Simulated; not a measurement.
Crystal: HgSe.

```
Hg Se
1.0
     0.00000    3.03900    3.03900
     3.03900    0.00000    3.03900
     3.03900    3.03900    0.00000
Hg Se
1 1
Direct
  0.98480 0.97936 0.04551
  0.73184 0.75254 0.75856
```

The cell isn't the ideal one: atoms moved at random, drawn with an rms of 0.1 Å.

* Program: an electronic-structure code
* Task: relaxation of cell and atoms
* Functional: LDA
* Potentials or basis: all-electron LAPW, scalar-relativistic
* Basis error allowed: 0.001 eV/atom
* k mesh: 8 × 8 × 8
* Occupations: gaussian, width 0.05 eV
* Spin: no spin polarisation

At the start: volume 28.07 Å³/atom.

Q: How do energy, volume and symmetry change on relaxing?

A: Over 5 steps the energy falls by 21.1 meV/atom and the volume is 27.87 Å³/atom (-0.7 %); space group F-43m (No. 216, to 0.05 Å).

The path:
```csv
step,energy change (eV),largest force (eV/Å),volume (Å³)
1,0.0000,0.6485,56.13
2,-0.0376,0.1452,55.23
3,-0.0421,0.0044,55.79
4,-0.0421,0.0001,55.74
5,-0.0421,0.0001,55.74
```

Final structure:
```
CELL_PARAMETERS angstrom
0.00019 3.03159 3.03199
3.03232 -0.00006 3.03224
3.03218 3.03170 0.00008
ATOMIC_POSITIONS crystal
Hg 0.98329 0.99097 0.02703
Se 0.73334 0.74093 0.77704
```

The LDA cell relaxation behind this (2 atoms in its input) took 12 min on one thread of Arm Neoverse V2, with a peak memory of 1.2 GiB. The command was `dft run input.yaml --threads 1 --pin off --max-ram 2560MiB --backend cpu --events-out ev --progress --plain --runs-dir out`. The host was shared, so the time is rough. The program was a development build.
